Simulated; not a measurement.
PtS:

```
Pt S
1.0
     3.49446    0.00000    0.00000
     0.00000    3.49446    0.00000
     0.00000    0.00000    6.11629
Pt S
2 2
Cartesian
  0.0000 1.7472 0.0000
  1.7472 0.0000 3.0581
  0.0000 0.0000 1.5291
  0.0000 0.0000 4.5872
```

The cell comes from a database or a generator and needn't be the stable form of this composition.

Base run:

```yaml
Program: an electronic-structure code
Functional: PBEsol
Potentials_or_basis: all-electron LAPW, scalar-relativistic
Cutoff: 281 eV
Density_cutoff: 1124 eV
Basis_error_allowed: 0.002 eV/atom
k_mesh: 8 × 8 × 5
Occupations: fermi-dirac, width 0.05 eV
Spin: no spin polarisation
Hubbard_terms: Pt d U = 6 eV
```

Its results: band gap on the k mesh 1.40 eV, indirect (least direct gap 1.78 eV); pressure -0.5 GPa.

After a change of settings the same cell gave: band gap on the k mesh 0.89 eV, direct; pressure -2.3 GPa. Which change was it?
A. potentials or basis from all-electron LAPW, scalar-relativistic to all-electron PAW datasets made for the crystal; hubbard terms from Pt d U = 6 eV to none
B. basis error allowed from 0.002 eV/atom to 0.001 eV/atom; hubbard terms from Pt d U = 6 eV to none
C. functional from PBEsol to r2SCAN; hubbard terms from Pt d U = 6 eV to none
D. hubbard terms from Pt d U = 6 eV to Pt d U = 2 eV

D.

Caveats: U is the effective U less J, on atomic orbitals that reach past the spheres; spin-orbit coupling is left out, which moves the levels of the heavy elements; an odd mesh through Γ misses points on the zone boundary, where band edges often lie.

Not every run made on this cell is shown here.

Run times: 12 timed runs behind this (inputs of 4 atoms) took 40 to 76 s of wall time each (median 61 s), on 2 threads of various Arm Neoverse and Intel Xeon processors. For example: r2SCAN band structure, 46 s; PBEsol single point, 54 s; PBEsol band structure (4 runs), 40 to 76 s each. Each time covers all that its run computed. The hosts were shared, and the program was a development build.
